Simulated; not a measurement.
## H₂SeO₄: Field gradients at the nuclei

The cell is a Materials Project structure (computed, not necessarily an observed phase), taken as it stands.

Space group P2_12_12_1 (No. 19); a = 4.5883, b = 8.1535, c = 8.4104 Å.

| site | Wyckoff | site symmetry | x | y | z |
| --- | --- | --- | --- | --- | --- |
| H1 | 4a | 1 | 0.1908 | 0.2745 | 0.2948 |
| H5 | 4a | 1 | 0.7348 | 0.5427 | 0.4941 |
| Se | 4a | 1 | 0.1821 | 0.5404 | 0.3782 |
| O13 | 4a | 1 | 0.8404 | 0.1407 | 0.6730 |
| O16 | 4a | 1 | 0.9675 | 0.1279 | 0.2742 |
| O19 | 4a | 1 | 0.5544 | 0.1397 | 0.0364 |
| O23 | 4a | 1 | 0.5757 | 0.5198 | 0.0124 |

One atom of each set is listed.

Method: Kohn–Sham DFT, PBE, plane waves and PAW, scalar-relativistic, 420 eV cutoff, Γ-centred 5×3×3 k-points, Fermi–Dirac smearing 0.02 eV.

Conventions: |V_zz| ≥ |V_yy| ≥ |V_xx|, η = (V_xx − V_yy)/V_zz, C_Q = eQV_zz/h.

H-2: I = 1, Q = 2.858 mb; 17O: I = 5/2, Q = -25.58 mb. Q values from Pyykkö, Mol. Phys. 116, 1328 (2018).

```
site  atoms                                first shell  V_zz (10²¹ V/m²)     η  C_Q (MHz)
  H1      4          1 O at 1.01 Å; also 1 O at 1.58 Å              2.66  0.16      0.184
  H5      4          1 O at 1.02 Å; also 1 O at 1.57 Å              2.41  0.16      0.167
  Se      4                         4 O at 1.62–1.71 Å             -7.83  0.62          –
 O13      4  1 H at 1.01 Å, 1 Se at 1.70 Å, angle 112°             15.94  0.87      -9.86
 O16      4         1 Se at 1.62 Å; also 1 H at 1.58 Å             18.24  0.14      -11.3
 O19      4         1 Se at 1.62 Å; also 1 H at 1.57 Å             18.33  0.14      -11.3
 O23      4  1 H at 1.02 Å, 1 Se at 1.71 Å, angle 110°             15.93  0.82      -9.85
```

At H1 and H5 V_zz points along its bond to O (within 1°) in each case. At O16 and O19 V_zz points along its bond to Se (within 3°) in each case.

Se has no stable isotope with a ground-state quadrupole moment in the table, so no C_Q is given.

At this cell the principal stresses reach 5 GPa in size with PBE, which can matter for small gradients. The largest force is 0.5 eV/Å, so the atoms aren't at the calculated equilibrium and relaxing them would move these values.

The run took 61 s of wall time (60 s of CPU time) and 0.79 GiB at its peak, on 1 thread of Intel Xeon Platinum 8488C (Sapphire Rapids) (x86_64; 64 cores open to the job, memory cap 2.5 GiB, no GPU), a shared host with a load of 0.6 a core.
